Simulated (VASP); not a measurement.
The system is DyN.

```xyz
2
Lattice="0.0000 2.4525 2.4525 2.4525 0.0000 2.4525 2.4525 2.4525 0.0000" Properties=species:S:1:pos:R:3 pbc="T T T"
Dy    0.0000    0.0000    0.0000
N     2.4525    2.4525    2.4525
```

| Property | Result |
| --- | --- |
| Program | VASP 6.6.1 |
| Task | relaxation of cell and atoms |
| Functional | BLYP |
| Dispersion | D3 |
| Potentials or basis | VASP PAW PBE potentials, release 64 (Dy, N) |
| Cutoff | 600 eV |
| k mesh | 9 × 9 × 9 |
| Occupations | fermi-dirac, width 0.05 eV |
| Spin | collinear spin, ferromagnetic start |
| Starting moments | [5.0, 0.0] μB |

At the start: pressure -6.1 GPa; volume 14.75 Å³/atom.

Where does the relaxation end?

Over 5 steps the energy falls by 157.5 meV/atom and the volume is 14.32 Å³/atom (-2.9 %); space group Fm-3m (No. 225, to 0.05 Å); moment 5.02 μB per cell.

The path:
```
step  energy change (eV)  largest force (eV/Å)  pressure (GPa)  volume (Å³)
   1              0.0000                0.0000           -6.13        29.50
   2             -0.2756                0.0000            8.88        27.16
   3             -0.3145                0.0000            0.79        28.48
   4             -0.3149                0.0000            0.27        28.59
   5             -0.3149                0.0000           -0.03        28.65
```

Final structure:
```
CELL_PARAMETERS angstrom
0.00000 2.42863 2.42863
2.42863 0.00000 2.42863
2.42863 2.42863 0.00000
ATOMIC_POSITIONS crystal
Dy 0.00000 0.00000 0.00000
N 0.50000 0.50000 0.50000
```

Caveat: the magnetic or orbital state may not be the lowest; the PAW data sets were made with another functional, which shifts forces and pressure a little; without U or exact exchange the f levels are misplaced, which can close gaps and shift moments and volumes; pairwise dispersion overbinds metals, which lowers pressure and volume.

Run time: the BLYP+D3 cell relaxation behind this (2 atoms in its input) took 14 min of wall time on one MPI rank of Intel Xeon Platinum 8375C (Ice Lake). Launch command: `mpirun -np 1 vasp_std > vasp.out`. The host was shared with other jobs.
